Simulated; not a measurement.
# SiC: N on a C site

Computed with an electronic-structure code, DFT PBE, scalar-relativistic, plane waves, PAW. (420 eV cutoff, 2×2×2 k-mesh, Gaussian smearing of 0.01 eV, collinear spin in charge 0 alone)

Host crystal, relaxed:

```
Si C
1.0
     0.00000    2.18986    2.18986
     2.18986    0.00000    2.18986
     2.18986    2.18986    0.00000
Si C
1 1
Direct
  0.75000 0.75000 0.75000
  0.00000 0.00000 0.00000
```

Supercell of 54 atoms, rows in host cell vectors: 0 -3 3; 0 0 3; -3 0 3. Atoms relax at the host's cell from a start displaced at random by 0.06 Å near the defect, so other minima may exist. The cell is small, so energies carry finite-size errors of tenths of an eV. The host's Kohn–Sham gap is 1.37 eV. Atoms are taken from and returned to the elements' standard states. Charged cells are corrected for image charges with the computed static dielectric tensor (mean 10.4) and aligned with the host's potential at far atoms (alignment terms reach 0.02 eV; the program doubts the alignment in some charges, where it is up to 0.02 eV). No band-filling term is added, and the Fermi level counts from the host's valence band top.

Starting moments were lost in some runs.

Defect: N on a C site at (0.000, 0.000, 0.000) of the host cell.

**Question.** What is the formation energy of the neutral defect?

**Answer.** -0.75 eV.

**Question.** Does the neutral defect carry a moment, and how do its surroundings relax?

**Answer.** It adds no moment. The nearest neighbours before are 4 Si at 1.90 Å; after relaxation the atoms near the site are 4 Si at 1.93 Å; the largest move is 0.03 Å.

**Question.** Charges +1, 0 were computed. Which is stable where in the gap?

**Answer.** Among the charges computed the stable one is +1 at the valence band top, changing to 0 at 1.34 eV. In charge 0 the cell has partly filled bands: a level of the defect may be part filled, the carrier may sit in the host's bands, or levels may cross between the k points, so transitions that involve it are doubtful. Levels between neighbouring charges: (+1/0) 1.34 eV.

Cost: 3 runs of about 20 core-minutes in all, on Intel Xeon Processor @ 2.50GHz (Skylake/Cascade Lake) (shared hosts).